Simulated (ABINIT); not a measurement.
Runs of ABINIT 10.8.3 (patched build) on CaF2 (Fluorite). It takes space group Fm-3m (No. 225, cubic). Conventional cell: a = 5.462 Å, b = 5.462 Å, c = 5.462 Å, α = 90.00°, β = 90.00°, γ = 90.00°. Ca (site symmetry m-3m) is surrounded by 8 F at 2.37 Å. F (site symmetry -43m) is surrounded by 4 Ca at 2.37 Å. 

```tsv
share of exact exchange	gap on the mesh (eV)	pressure (GPa)
0.35	10.30	(a)
0.25	9.47	-1.6
0.05	7.84	0.3
0.15	8.65	(b)
0.5	(c)	-4.0
```

Alike in all rows: task single point; level HSE06; potentials or basis SG15 NC PBE v1.2; no spin polarisation; cell as given; k mesh 3 × 3 × 3; cutoff (eV) 952; smearing fermi-dirac 0.05 eV; the mesh is coarse, so values aren't converged.

Q: Estimate the missing entries.

A: (a) -2.6; (b) -0.6; (c) 11.57.

Caveats: all runs use coarse meshes; exact exchange is summed on a coarse mesh, which widens gaps by tenths of an eV; Libxc's HSE differs a little from that of other programs; the potentials were made for another functional, which shifts forces and pressure; an odd mesh through Γ misses points on the zone boundary, where band edges often lie.

Run times: 5 timed runs behind this (HSE06 single point; inputs of 3 atoms) took 4.1 to 12 min of wall time each (median 7 min), on 4 MPI ranks of Arm Neoverse V1. Launch command: `mpirun --bind-to none -np 4 abinit run.abi > log 2>&1`. The hosts were shared with other jobs, which can slow a run.
